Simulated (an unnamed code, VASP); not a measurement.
# One calculation of TiO, two programs

```
Ti O
1.0
     3.03100    0.00000    0.00000
    -1.51550    2.62492    0.00000
     0.00000    0.00000    3.23770
Ti O
1 1
Direct
  0.66667 0.33333 0.00000
  0.00000 0.00000 0.50000
```

Alike in both runs: functional HF; k mesh 5 × 5 × 4; occupations fermi-dirac, width 0.05 eV; no spin polarisation.

|  | VASP | unnamed code |
| --- | --- | --- |
| version | VASP 6.6.1 | unnamed code |
| potentials or method | VASP PAW PBE potentials, release 64 (Ti_sv, O) | unnamed-code PAW |
| plane-wave cutoff (eV) | 520 | 420 |
| valence electrons in the cell | 18 | 18 |
| task | band structure | single point |

VASP gave:

```
gap on the k mesh at the Fermi level (eV)       : 7.81
least direct gap on the mesh (eV)               : 7.81
pressure (GPa)                                  : -18.6
largest component of the traceless stress (GPa) : 45.92
```

Q: Estimate the unnamed code's values.

A: gap on the k mesh at the Fermi level (eV): 7.92; least direct gap on the mesh (eV): 7.92; pressure (GPa): -18.3; largest component of the traceless stress (GPa): 46.29.

Caveats: the k mesh is coarse (spacing up to 0.49 Å⁻¹), so the values aren't converged, least of all with exact exchange; so large a pressure means that the cell lies far from this level's equilibrium, or that cutoff or potentials fall short; the potentials were made for another functional, which shifts forces and pressure (VASP); odd divisions of the mesh miss points on the zone boundary, where band edges often lie, so the gap on the mesh can be too wide (unnamed code); the PAW data sets come from PBE, with cores solved anew for the run's functional, which leaves a small shift of forces and pressure (unnamed code); the thresholds are loose for stress (unnamed code).

Time and hardware:

|  | VASP | unnamed code |
| --- | --- | --- |
| wall time | not given | 17 s |
| run on | 1 core | 2 threads |
| processor | Intel Xeon 6975P-C (Granite Rapids) | AMD EPYC 7R13 (Zen 3) |
| GPUs | none | 1 NVIDIA H100 GPU |
| launch command | `mpirun -np 1 vasp_std > vasp.out` | not recorded |

Each time is that of a single run on a shared host, so it is rough. A time includes anything else that the run computed. The unnamed code was a development build.
